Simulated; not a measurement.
Theory: DFT PBE, scalar-relativistic, plane waves, PAW. Settings: cutoff 420 eV, Γ-centred meshes spaced at most about 0.3 Å⁻¹ (2π included), Gaussian smearing. No spin polarisation.

All energies are static (0 K, no zero-point motion).

Problem. Which of these relaxed structures of Si3N4 is the lowest in energy?
A. Space group I-43d (No. 220), cubic, a = 6.490 Å. Si is surrounded by 4 N at 1.76 Å; N has 3 Si at 1.76 Å.
B. Space group R3 (No. 146), trigonal, a = 9.379 Å, c = 2.875 Å. Around Si lie 4 N at 1.71–1.86 Å; N on a site of symmetry 1 is surrounded by 3 Si at 1.71–1.86 Å; N on a site of symmetry 3 has 3 Si at 1.75 Å.

Solution. A. The other, B, lies 285 meV/atom higher. Counting N atoms around Si (those within 1.25 times the shortest such distance or 1.15 times the sum of covalent radii, 1.27 where that leaves under three): A has Si 4; B has Si 4. Origin: A, reached from a cell as deposited in COD, among other starts; B, invented, then shaken at random and relaxed again. The lowest form computed isn't among them: it has space group P6_3/m (No. 176), 10.6 Å³/atom, is reached from a measured cell (COD) and lies 99 meV/atom below the best shown.

Cells relaxed within their symmetry can be saddle points. Some candidate types were left out of the draw beforehand, so a known form may be missing.
